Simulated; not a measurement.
## BaPbO3 from BaO and PbO2: a reaction energy

Program: the DFT code, driven from Python.

`reaction_bapbo3.py`
```python
"""Reaction energy of BaPbO3 from BaO and PbO2, after relaxing atoms and volume at fixed cell shape."""

from collections import Counter
import warnings

import dft as az
import numpy as np

PHASES = {
    "BaPbO3 Pm-3m": (
        [(4.362221, 0.0, 0.0), (0.0, 4.362221, 0.0), (0.0, 0.0, 4.362221)],
        [
            ("Ba", (0.5, 0.5, 0.5)),
            ("Pb", (0.0, 0.0, 0.0)),
            ("O", (0.0, 0.5, 0.0)),
            ("O", (0.0, 0.0, 0.5)),
            ("O", (0.5, 0.0, 0.0)),
        ],
    ),
    "BaO Fm-3m": (
        [(0.0, 2.75, 2.75), (2.75, 0.0, 2.75), (2.75, 2.75, 0.0)],
        [
            ("Ba", (0.0, 0.0, 0.0)),
            ("O", (0.5, 0.5, 0.5)),
        ],
    ),
    "PbO2 P4_2/mnm": (
        [(4.9577, 0.0, 0.0), (0.0, 4.9577, 0.0), (0.0, 0.0, 3.3879)],
        [
            ("Pb", (0.0, 0.0, 0.0)),
            ("Pb", (0.5, 0.5, 0.5)),
            ("O", (0.3072, 0.3072, 0.0)),
            ("O", (0.1928, 0.8072, 0.5)),
            ("O", (0.6928, 0.6928, 0.0)),
            ("O", (0.8072, 0.1928, 0.5)),
        ],
    ),
}


def build(vectors, sites):
    crystal = az.Crystal(lattice=az.Lattice.of(vectors))
    for symbol, position in sites:
        crystal = crystal.atom(symbol, position)
    return crystal


def run_phase(name, crystal):
    calc = (
        crystal.calculation()
        .functional("LDA")
        .basis(500)
        .kpoints(spacing=0.44)
        .occupations("cold", width=0.02)
        .stress()
    )
    calc = calc.relax(force_tolerance=0.03, fix_cell=["shape"])
    return calc.run(threads=1)


def counts(outcome):
    return Counter(site.symbol for site in outcome.lattice.sites)


def volume_per_atom(outcome):
    return abs(np.linalg.det(outcome.lattice.cell_ang)) / len(outcome.lattice.sites)


def main() -> None:
    warnings.simplefilter("ignore", az.DeckWarning)

    phases = {name: build(*cell) for name, cell in PHASES.items()}

    done = {name: run_phase(name, crystal) for name, crystal in phases.items()}

    # balance the reaction cell by cell
    elements = sorted(counts(done["BaPbO3 Pm-3m"]))
    matrix = np.array([[counts(done[name])[e] for name in ("BaO Fm-3m", "PbO2 P4_2/mnm")] for e in elements], float)
    x = np.linalg.lstsq(matrix, [counts(done["BaPbO3 Pm-3m"])[e] for e in elements], rcond=None)[0]
    energy = done["BaPbO3 Pm-3m"].report["energy_sigma0_ev"] - sum(k * done[name].report["energy_sigma0_ev"] for k, name in zip(x, ("BaO Fm-3m", "PbO2 P4_2/mnm")))
    n = len(done["BaPbO3 Pm-3m"].lattice.sites)
    before = sum(k * len(done[name].lattice.sites) * volume_per_atom(done[name]) for k, name in zip(x, ("BaO Fm-3m", "PbO2 P4_2/mnm"))) / n
    print(f"{x[0]:.3f} cells of BaO Fm-3m + {x[1]:.3f} cells of PbO2 P4_2/mnm -> 1 cell of BaPbO3 Pm-3m")
    print(f"reaction energy {1000 * energy / n:+.1f} meV/atom ({96.4853 * energy / n:+.2f} kJ per mole of atoms)")
    print(f"volume per atom {before:.3f} -> {volume_per_atom(done['BaPbO3 Pm-3m']):.3f} A^3")


if __name__ == "__main__":
    main()
```

```console
$ python reaction_bapbo3.py
1.000 cells of BaO Fm-3m + 0.500 cells of PbO2 P4_2/mnm -> 1 cell of BaPbO3 Pm-3m
reaction energy -196.3 meV/atom (-18.94 kJ per mole of atoms)
volume per atom 16.303 -> 15.209 A^3
```

The reaction energy is -196.3 meV an atom, so the product lies below the reactants. The volume per atom goes from 16.303 to 15.209 Å³ (-6.7 %).

For the metals among these phases the mesh is modest: differences between phases can be off by up to 40 meV an atom. Atoms and volume are relaxed with the cell's shape held, which in cells of lower than cubic symmetry can hide stresses and shift volumes. Spin-orbit coupling, which matters for elements this heavy, is left out. The cells come from databases of deposited and of computed structures, and not all need be stable phases. The reactants and the product are the structures named, not necessarily the lowest of each compound, so sign and change of volume hang on that choice. A semilocal functional's error on such energies is often 0.05 to 0.1 eV an atom, and 0.1 to 0.3 eV against gases such as O2 or F2. The whole script took 16 s on 1 thread of Intel(R) Xeon(R) Platinum 8124M CPU @ 3.00GHz (Skylake/Cascade Lake), on a shared host, peak memory 0.47 GiB.

(Lines on the test bed's own set-up are left out of the output.)
